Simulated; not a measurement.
## BeH2O2, one structure, two calculations

Cell: a structure deposited in the COD whose atoms were relaxed with PBE, the cell held.

```cif
data_BeH2O2
_symmetry_space_group_name_H-M 'P2_12_12_1'
_symmetry_Int_Tables_number 19
_cell_length_a 4.5259
_cell_length_b 4.6314
_cell_length_c 7.0193
_cell_angle_alpha 90.000
_cell_angle_beta 90.000
_cell_angle_gamma 90.000
loop_
_atom_site_label
_atom_site_type_symbol
_atom_site_symmetry_multiplicity
_atom_site_Wyckoff_symbol
_atom_site_fract_x
_atom_site_fract_y
_atom_site_fract_z
Be Be 4 a 0.0428 0.6921 0.6262
H5 H 4 a 0.2757 0.0896 0.5794
H9 H 4 a 0.3536 0.4100 0.7849
O13 O 4 a 0.1713 0.1143 0.0569
O17 O 4 a 0.1563 0.3934 0.7254
```

One atom of each set is listed.

First run. Method: Kohn–Sham DFT, PBE, plane waves and PAW, scalar-relativistic, 420 eV cutoff, Γ-centred 5×5×4 k-points, Fermi–Dirac smearing 0.02 eV.

```json
{"site": "Be", "V_zz (10²¹ V/m²)": "0.066", "η": "0.76"}
{"site": "H5", "V_zz (10²¹ V/m²)": "3.37", "η": "0.05"}
{"site": "H9", "V_zz (10²¹ V/m²)": "3.30", "η": "0.05"}
{"site": "O13", "V_zz (10²¹ V/m²)": "9.92", "η": "0.53"}
{"site": "O17", "V_zz (10²¹ V/m²)": "9.80", "η": "0.50"}
```

Second run. The same atoms and settings, except that the functional is r2SCAN and the cutoff is 500 eV.

Task: What does the second run give?

Result: 

```tsv
site	V_zz	η	change of V_zz
Be	0.062	0.76	0.00
H5	3.28	0.06	-0.09
H9	3.22	0.05	-0.08
O13	10.37	0.48	+0.45
O17	10.27	0.46	+0.47
```

The largest change of V_zz is on O17, from 9.80 to 10.27. In per cent, |V_zz| changes by -3 on H, +4 to +5 on O (all sites that start above 0.5).

For the second run: The largest force is 0.4 eV/Å, so the atoms aren't at the calculated equilibrium and relaxing them would move these values.

Run times: of two timed runs behind this (inputs of 20 atoms), the shorter took 64 s of wall time and the longer 96 s, on one thread of Arm Neoverse V1. Launch command: `dft run input.yaml --threads 1 --pin off --max-ram 2560MiB --backend cpu --events-out ev --progress --plain --runs-dir out`. The hosts were shared, so the times are rough. The program was a development build.
